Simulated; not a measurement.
Crystal: NbAs2.

```xyz
6
Lattice="4.6840 -1.6980 0.0000 4.6840 1.6980 0.0000 -3.8309 0.0000 6.7933" Properties=species:S:1:pos:R:3 pbc="T T T"
Nb    4.8153    0.0000    5.4584
Nb    0.7217    0.0000    1.3349
As   -0.7112    0.0000    3.5868
As    6.2483    0.0000    3.2064
As    2.1499    0.0000    6.0569
As    3.3872    0.0000    0.7364
```

Base run:

* Program: an electronic-structure code
* Functional: PBEsol
* Potentials or basis: built-in PAW
* Cutoff: 420 eV (not typed: the program's choice for these potentials)
* k mesh: 9 × 9 × 4
* Occupations: fermi-dirac, width 0.05 eV
* Spin: no spin polarisation
* Hubbard terms: Nb d U = 8 eV

Its results: band gap on the k mesh none (metal or under the smearing width); pressure 0.9 GPa; largest force 0.344 eV/Å.

Problem. The run is repeated on the same cell with these changes: hubbard terms from Nb d U = 8 eV to Nb d U = 2 eV. What comes out?

Solution. Band gap on the k mesh none (metal or under the smearing width); pressure -1.8 GPa; largest force 0.175 eV/Å.

Caveats: U without spin polarisation on a metal has little footing; the PAW data sets come from PBE, with cores solved anew for the run's functional, which leaves a small shift of forces and pressure; the U is typed as a test and isn't derived for this compound; the density of states is complete only up to the lowest level of the last band computed.

Time and hardware: of two timed runs behind this (inputs of 6 atoms), the shorter needed 22 s of wall time and the longer 26 s, on 2 threads of AMD EPYC 9R45 (Zen 5). Launch command: `dft run input.yaml --threads 2 --pin off --max-ram 5632MiB --backend cpu --events-out ev --progress --plain --runs-dir out`. The hosts were shared, so the times are rough. The program was a development build.
